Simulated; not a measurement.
Set up this calculation, as the native input.

* Task: band structure
* Functional: LDA
* Potentials or basis: all-electron LAPW, scalar-relativistic
* Cutoff: 168 eV (chosen from the basis error)
* Basis error allowed: 0.002 eV/atom
* k mesh: 6 × 6 × 7
* Occupations: fermi-dirac, width 0.05 eV
* Spin: no spin polarisation

Crystal: CaSi.

```
Ca Si
1.0
     2.29500   -5.39750    0.00000
     2.29500    5.39750    0.00000
     0.00000    0.00000    3.91000
Ca Si
2 2
Direct
  0.36000 0.64000 0.25000
  0.64000 0.36000 0.75000
  0.07000 0.93000 0.25000
  0.93000 0.07000 0.75000
```

The input as run:

input.yaml

```yaml
crystal:
  lattice:
    - [2.295, -5.3975, 0.0]
    - [2.295, 5.3975, 0.0]
    - [0.0, 0.0, 3.91]
  atoms:
    - { symbol: Ca, position: [0.36, 0.64, 0.25] }
    - { symbol: Ca, position: [0.64, 0.36, 0.75] }
    - { symbol: Si, position: [0.07, 0.93, 0.25] }
    - { symbol: Si, position: [0.93, 0.07, 0.75] }
kpoints:
  mp_grid: { grid: [6, 6, 7] }
  band_path:
    path:
      - [0.0, 0.0, 0.0]
      - [0.2951980904, 0.2951980904, 0.0]
      - [0.0, 0.5, 0.0]
      - [0.0, 0.5, 0.5]
      - [0.2951980904, 0.2951980904, 0.5]
      - [0.0, 0.0, 0.5]
      - [0.0, 0.0, 0.0]
      - [-0.5, 0.5, 0.0]
    npoints: 6
scf:
  occupations: { method: fermi_dirac, width: 0.05 }
hamiltonian:
  xc: lda
  pseudopotentials: { kind: all_electron, lapw: { basis_error: 0.002 } }
output:
  forces: true
  stress: true
  eigenvalues: true
```

Potentials or basis: all-electron LAPW, scalar-relativistic.

Launch:

```bash
$ dft run input.yaml --threads 2 --pin off --max-ram 8192MiB --backend cpu --events-out ev --progress --plain --runs-dir out
```

It gave:

```
Pressure                : -4.5 GPa
Largest force           : 0.220 eV/Å
Band gap along the path : none (metal or under the smearing width)
```

Run time: 22 s on 2 threads of Intel(R) Xeon(R) Processor @ 2.50GHz (Skylake/Cascade Lake) (shared host), peak memory 0.38 GiB.
